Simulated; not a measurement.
# RbAu: a single-point run

The task is a single-point run on RbAu. The structure is shown as the input types it.

Program: an electronic-structure code. Level of theory: DFT, PBE, all-electron LAPW, scalar-relativistic. These are calculated values, not measurements.

### 1 The system as given

Symmetry: Pm-3m, No. 221, cubic system. Conventional cell: a = 4.098 Å, b = 4.098 Å, c = 4.098 Å, α = 90.00°, β = 90.00°, γ = 90.00°. Rb (site symmetry m-3m) has 8 Au at 3.55 Å as nearest neighbours. Au (site symmetry m-3m) has 8 Rb at 3.55 Å as nearest neighbours.

Coordinates:

```
Rb Au
1.0
     4.09800    0.00000    0.00000
     0.00000    4.09800    0.00000
     0.00000    0.00000    4.09800
Rb Au
1 1
Direct
  0.50000 0.50000 0.50000
  0.00000 0.00000 0.00000
```

### 2 Input and run

input.yaml

```yaml
crystal:
  lattice:
    - [4.098, 0.0, 0.0]
    - [0.0, 4.098, 0.0]
    - [0.0, 0.0, 4.098]
  atoms:
    - { symbol: Rb, position: [0.5, 0.5, 0.5] }
    - { symbol: Au, position: [0.0, 0.0, 0.0] }
kpoints:
  mp_grid: { grid: [9, 9, 9] }
scf:
  occupations: { method: fixed }
  max_iter: 50
hamiltonian:
  xc: pbe
  pseudopotentials: { kind: all_electron, lapw: { basis_error: 0.001 } }
output:
  forces: true
  stress: true
  eigenvalues: true
basis:
  ecutwfc: 400
```

The run is started by

```
$ dft run input.yaml --threads 1 --pin off --max-ram 2048MiB --backend cpu --events-out ev --progress --plain --runs-dir out
```

**Question.** How will this run end, and is anything wrong with its input?

The run converged and reported no error. Convergence says nothing about whether the input makes sense.

Fixed occupations are right only where a gap separates filled from empty bands at every k-point. This system has one (0.81 eV on the mesh), so they are sound here.

The occupations need no remedy; a run with other occupations serves as a check.

Run times: of two timed runs behind this (inputs of 2 atoms), the shorter needed 44 s of wall time and the longer 46 s, on one thread of Arm Neoverse V2. The hosts were shared, so the times are rough. The program was a development build.
